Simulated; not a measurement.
# HfGeTe single point

Input file of the program:

```yaml
crystal:
  lattice:
    - [3.862751, 0.0, 0.0]
    - [0.0, 3.862751, 0.0]
    - [0.0, 0.0, 8.484077]
  atoms:
    - { symbol: Hf, position: [0.0, 0.5, 0.241] }
    - { symbol: Hf, position: [0.5, 0.0, 0.759] }
    - { symbol: Te, position: [0.0, 0.5, 0.62] }
    - { symbol: Te, position: [0.5, 0.0, 0.38] }
    - { symbol: Ge, position: [0.0, 0.0, 0.0] }
    - { symbol: Ge, position: [0.5, 0.5, 0.0] }
  symmetry: { tolerance: 0.0003 }
kpoints:
  mp_grid: { grid: [7, 7, 3], shift: [0, 0, 0] }
  band_path:
    path:
      - [0.0, 0.0, 0.0]
      - [0.0, 0.5, 0.0]
      - [0.5, 0.5, 0.0]
      - [0.0, 0.0, 0.0]
      - [0.0, 0.0, 0.5]
      - [0.0, 0.5, 0.5]
      - [0.5, 0.5, 0.5]
      - [0.0, 0.0, 0.5]
      - [0.0, 0.5, 0.0]
      - [0.0, 0.5, 0.5]
      - [0.5, 0.5, 0.0]
    npoints: 6
magnetization:
  spin_polarized: false
scf:
  occupations: { method: cold, width: 0.0602 }
  lower_state_search: "off"
  max_iter: 200
hamiltonian:
  pseudopotentials: { kind: paw }
  xc: pbe
basis:
  ecutwfc: 420
  fft_grid_basis: typed
output:
  forces: true
  stress: true
  eigenvalues: true
  bader: true
  populations: true
  elf: true
  write_potential: true
  volumetric_format: npy
  dos:
    e_range: [-12, 8]
    de: 0.05
    projected: { site_lists: { Ge: [Ge], Hf: [Hf], Te: [Te] } }
checkpoint:
  read: saved_state
```

The saved state is an earlier solution for the same cell, perhaps on another mesh. 

Excerpt of what it printed:

```
Pseudopotentials: kind: paw
Pseudopotential: Hf, paw, valence charge 26, recommended cutoff 420 eV (normal), Hf.paw
Pseudopotential: Te, paw, valence charge 16, recommended cutoff 420 eV (normal), Te.paw
Pseudopotential: Ge, paw, valence charge 14, recommended cutoff 420 eV (normal), Ge.paw
Functional definition: PBE
  exchange = pbe_x(kappa = kappa, mu = beta*pi^2/3)
  correlation = pbe_c(beta = beta)
Crystal: 6 atoms, lattice volume = 126.590 Å³
Basis set: ecut = 420 eV, 2469 PW (Γ), exchange–correlation on 54×54×120 points (8 copies of the dense FFT grid, shifted against one another)
Bands: 68, of which v1, the nominal top of the filled ones, is band 56 counted from 1 (55 counted from 0)
Symmetry: 16 space group operations
Space group: P4/nmm (ITA 129), of the structure as read, at distance tolerance 1.5e-3 Å
k-points: 20 of 147
Initial density: read from a saved state, or passed on in memory by an earlier SCF of this step, an earlier step, the calling program or the single point that the run made first
Functional: x = pbe(κ = 0.804, μ = 0.2195), c = pbe(β = 0.0667)
SCF iter   1: F=—  Δρ=1.84e-3  dr2=7.95e-3
SCF iter   2: F=—  S|Δr|=    0.00e0  Δρ=1.17e-3  dr2=4.09e-3
SCF iter   3: F=—  S|Δr|=    0.00e0  Δρ=2.25e-4  dr2=1.94e-4
SCF iter   4: F=—  S|Δr|=    0.00e0  Δρ=1.31e-4  dr2=3.70e-5
SCF iter   5: F=—  S|Δr|=    0.00e0  Δρ=4.31e-5  dr2=8.74e-6
SCF iter   6: F=—  S|Δr|=    0.00e0  Δρ=2.50e-5  dr2=1.89e-6
SCF iter   7: F=—  S|Δr|=    0.00e0  Δρ=1.49e-5  dr2=5.11e-7
SCF iter   8: F=-53996.4843 eV  S|Δr|=    0.00e0  Δρ=5.02e-6  dr2=8.84e-8
Free energy (F): -53996.4843 eV
Harris-Foulkes:  -53996.4843 eV  (|F-HF|=8.21e-8)
Internal energy: -53996.4834 eV  (E = F + TS)
E sigma→0 (E₀):  -53996.4840 eV
Entropy (-TS):   -0.0010 eV (-0.161 meV/atom)
Fermi energy:    16.0378 eV
--- Forces (eV/Å), atoms counted from 1 ---
  atom   1  Hf     0.0000     0.0000     0.7491
  atom   2  Hf     0.0000     0.0000    -0.7491
  atom   3  Te     0.0000     0.0000     0.1759
  atom   4  Te     0.0000     0.0000    -0.1759
  atom   5  Ge     0.0000     0.0000     0.0000
  atom   6  Ge     0.0000     0.0000     0.0000
--- Stress (GPa, compression-positive) ---
        2.5754       0.0000       0.0000
        0.0000       2.5754       0.0000
        0.0000       0.0000       3.8146
  P = ⅓ Tr σ = 2.9885 GPa (29.885 kbar)
--- Löwdin populations: 6 sites ---
  site symbol       q [e]
     0     Hf     25.7419
     1     Hf     25.7419
     2     Te     15.9545
     3     Te     15.9545
     4     Ge     14.1739
     5     Ge     14.1739
  spilling = 0.0023 (of n_electrons = 112.0000)
--- Bader charges: 6 sites ---
  site symbol  charge [e]  shift [e]
     0     Hf      1.4981     0.0001
     1     Hf      1.4981     0.0001
     2     Te     -0.8587     0.0001
     3     Te     -0.8587     0.0001
     4     Ge     -0.6393     0.0000
     5     Ge     -0.6394     0.0000
```

Absolute energies hang on the potentials; compare differences alone.

Origin: a database entry at a rescaled volume.

The run behind this (6 atoms in its input) took 75 s (wall time) on one thread (processor not recorded). The program was a development build.
